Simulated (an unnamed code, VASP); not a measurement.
## AlPt3: VASP beside the unnamed code

```xyz
4
Lattice="3.8629 0.0000 0.0000 0.0000 3.8629 0.0000 0.0000 0.0000 3.8629" Properties=species:S:1:pos:R:3 pbc="T T T"
Al    0.0000    0.0000    0.0000
Pt    0.0000    1.9314    1.9314
Pt    1.9314    1.9314    0.0000
Pt    1.9314    0.0000    1.9314
```

Alike in both runs: task single point; functional PBE; k mesh 12 × 12 × 12; occupations gaussian, width 0.1 eV; no spin polarisation.

|  | VASP | unnamed code |
| --- | --- | --- |
| version | VASP 6.6.1 | unnamed code |
| potentials or method | VASP PAW PBE potentials, release 64 (Al, Pt) | scalar-relativistic, plane waves, PAW |
| plane-wave cutoff (eV) | 520 | 420 |
| valence electrons in the cell | 33 | 57 |

VASP gave:

- gap on the k mesh at the Fermi level (eV): none
- pressure (GPa): 10.5

Task: What did the unnamed code give for the same quantities?

Result: gap on the k mesh at the Fermi level (eV): none; pressure (GPa): 10.9.

A gap of «none» marks a metal or a gap that the smearing closes. The two sets of potentials don't hold the same shells in valence.

The runs have no spin-orbit coupling, so splittings on Pt are missing.

How long it took:

- unnamed code: 4 s of wall time on 1 thread (processor not recorded), started by `dft run input.yaml --threads 1 --pin off --max-ram 1331MiB --backend cpu --events-out ev --progress --plain --runs-dir out`.

Each time is that of a single run on a host shared with other jobs, which can slow it. A time includes anything else that the run computed. The unnamed code was a development build.
